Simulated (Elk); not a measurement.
Polar Kerr spectrum of GdPd3 (Pm-3m)

```
Gd Pd
1.0
     4.08000    0.00000    0.00000
     0.00000    4.08000    0.00000
     0.00000    0.00000    4.08000
Gd Pd
1 3
Direct
  0.00000 0.00000 0.00000
  0.00000 0.50000 0.50000
  0.50000 0.00000 0.50000
  0.50000 0.50000 0.00000
```

The geometry is a structure as deposited in COD, held fixed and not relaxed.

Settings: PBE, 7×7×7 k mesh, Fermi–Dirac smearing of 0.05 eV. Elk is version 11.2.3 with local patches, all-electron APW+lo. Site moments are integrated in spheres about the atoms. Seed fields start moments on Gd1↑.

Spin–orbit coupling is on, with moments along z. The ground state is converged again, to looser thresholds, on a 11×11×11 mesh, where the moments are read and the optical conductivity of independent particles is summed with a Lorentzian width of 0.4 eV and a Drude term of the same width. θ + iε = −σxy/(σxx √(1 + 4πiσxx/ω)) for light along z, polarised along x, and the spin magnetisation along +z, which has the majority spins' angular momentum along −z.

Site moments (μB): Gd1 6.91, Pd2 0.01, Pd3 0.01, Pd4 0.01. Cell moment 7.05 μB. Orbital moments in the spheres (μB, signed like the spin moments): Gd1 +0.048, Pd2 +0.002, Pd3 +0.002, Pd4 +0.004.

Where is the Kerr rotation largest under 7 eV, and what does the spectrum look like?

-0.22° at 2.7 eV.
| ħω (eV) | rotation θ (°) | ellipticity ε (°) | Re σxx (10¹⁵ s⁻¹) | ω Im σxy (10³⁰ s⁻²) |
| --- | --- | --- | --- | --- |
| 0.30 | 0.000 | +0.010 | 4.60 | 0.000 |
| 0.50 | +0.003 | +0.022 | 3.25 | -0.001 |
| 0.70 | 0.000 | +0.044 | 2.54 | -0.003 |
| 0.90 | -0.027 | +0.068 | 2.27 | -0.004 |
| 1.10 | -0.076 | +0.058 | 2.32 | -0.005 |
| 1.30 | -0.095 | +0.004 | 2.61 | +0.006 |
| 1.50 | -0.058 | -0.041 | 3.03 | +0.027 |
| 1.70 | +0.002 | -0.041 | 3.44 | +0.031 |
| 1.90 | +0.057 | +0.011 | 3.83 | -0.015 |
| 2.10 | +0.051 | +0.109 | 4.32 | -0.133 |
| 2.29 | -0.043 | +0.180 | 5.00 | -0.254 |
| 2.49 | -0.164 | +0.149 | 5.73 | -0.180 |
| 2.69 | -0.216 | +0.047 | 6.35 | +0.095 |
| 2.89 | -0.184 | -0.047 | 6.73 | +0.324 |
| 3.09 | -0.105 | -0.074 | 6.75 | +0.296 |
| 3.29 | -0.059 | -0.034 | 6.55 | +0.155 |
| 3.49 | -0.071 | +0.014 | 6.37 | +0.111 |
| 3.69 | -0.121 | +0.018 | 6.32 | +0.207 |
| 3.89 | -0.146 | -0.021 | 6.33 | +0.329 |
| 4.09 | -0.133 | -0.051 | 6.33 | +0.358 |
| 4.29 | -0.131 | -0.050 | 6.28 | +0.365 |
| 4.49 | -0.160 | -0.074 | 6.19 | +0.468 |
| 4.69 | -0.164 | -0.143 | 6.00 | +0.520 |
| 4.89 | -0.107 | -0.209 | 5.72 | +0.369 |
| 5.09 | -0.018 | -0.227 | 5.42 | +0.099 |
| 5.29 | +0.065 | -0.191 | 5.16 | -0.147 |
| 5.49 | +0.103 | -0.121 | 4.90 | -0.263 |
| 5.69 | +0.103 | -0.064 | 4.59 | -0.257 |
| 5.89 | +0.091 | -0.019 | 4.27 | -0.210 |
| 6.09 | +0.065 | +0.018 | 4.01 | -0.129 |
| 6.29 | +0.025 | +0.039 | 3.77 | -0.031 |
| 6.49 | -0.019 | +0.033 | 3.50 | +0.052 |
| 6.68 | -0.042 | +0.002 | 3.25 | +0.074 |
| 6.88 | -0.041 | -0.024 | 3.06 | +0.054 |

Elk makes no search for lower states. An unnamed-code run of the same cell ends with similar spin moments, but no second code checked the orbital moments or the optical spectrum, which moves with the basis, the empty states and the mesh. Without U a semilocal functional puts the f levels too near the Fermi level, which can change moments and the order of magnetic states; site and cell moments are spin moments. With open f shells a run can end in a state that isn't the lowest. Elk adds the coupling by second variation, which makes splittings of heavy p states low. The magnetic state is the one that this cell and start allow. It needn't be the compound's measured order, which may need a larger cell or be absent.

Run time: the Elk run behind this (4 atoms in its input) took 15 min on 2 threads of Arm Neoverse V2. Launch command: `OMP_NUM_THREADS=2 elk`. The host was shared with other jobs.
